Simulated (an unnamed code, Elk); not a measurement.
## ThSi₂: Kohn–Sham core eigenvalues

```yaml
crystal:
  lattice:
    - [4.13600, 0.00000, 0.00000]
    - [-2.06800, 3.58188, 0.00000]
    - [0.00000, 0.00000, 4.12600]
  atoms:
    - { symbol: Th, position: [0.00000, 0.00000, 0.00000] }
    - { symbol: Si, position: [0.33333, 0.66667, 0.50000] }
    - { symbol: Si, position: [0.66667, 0.33333, 0.50000] }
```

Atom numbers follow the list: Th1, Si2, Si3.

The cell is COD entry 2310354, as deposited and not checked against the literature; nothing was relaxed.

These are results of Elk 11.2.3 with local patches, DFT, PBE, all-electron APW+lo, Dirac cores, scalar-relativistic bands, not measurements.

Numerical set-up: a Γ-centred 9×9×8 k mesh, Fermi–Dirac smearing of 0.0816 eV, R·Kmax = 8 on the mean sphere radius, lmax = 10, no spin polarisation; local orbitals for empty d or f shells were added to the species files; the unnamed code's LAPW agrees with Elk's plain run of this crystal in finding no gap (where the two part, Elk's levels and gaps are left out).

Levels are Kohn–Sham eigenvalues in eV below the Fermi level. Cores are solved by the Dirac equation on point nuclei, without Breit or QED terms; the bands are scalar-relativistic. These are initial-state values: measured binding energies are usually larger (except deep s levels of the heaviest atoms), while splittings and shifts carry over better.

Si2 (sphere radius 2.07 bohr, 11.96 e inside): 1s 1780.36, 2s 134.23, 2p1/2 90.70, 2p3/2 90.06

Q: List the core levels of Th1.

A: 1s 109811.9, 2s 20334.7, 2p1/2 19589.1, 2p3/2 16154.1, 3s 5090.3, 3p1/2 4752.7, 3p3/2 3965.9, 3d3/2 3429.1, 3d5/2 3267.7, 4s 1274.62, 4p1/2 1123.78, 4p3/2 921.00, 4d3/2 680.09, 4d5/2 642.60, 4f5/2 326.62, 4f7/2 317.07, 5s 275.31, 5p1/2 217.98, 5p3/2 171.55.

Q: What are the spin–orbit splittings of the core shells of Si2?

A: 2p 0.64 eV.

Wall time of the runs with 3 atoms in the input: unnamed code, 16 s on one thread (processor not recorded). Some hosts were shared, and the unnamed code was a development build.
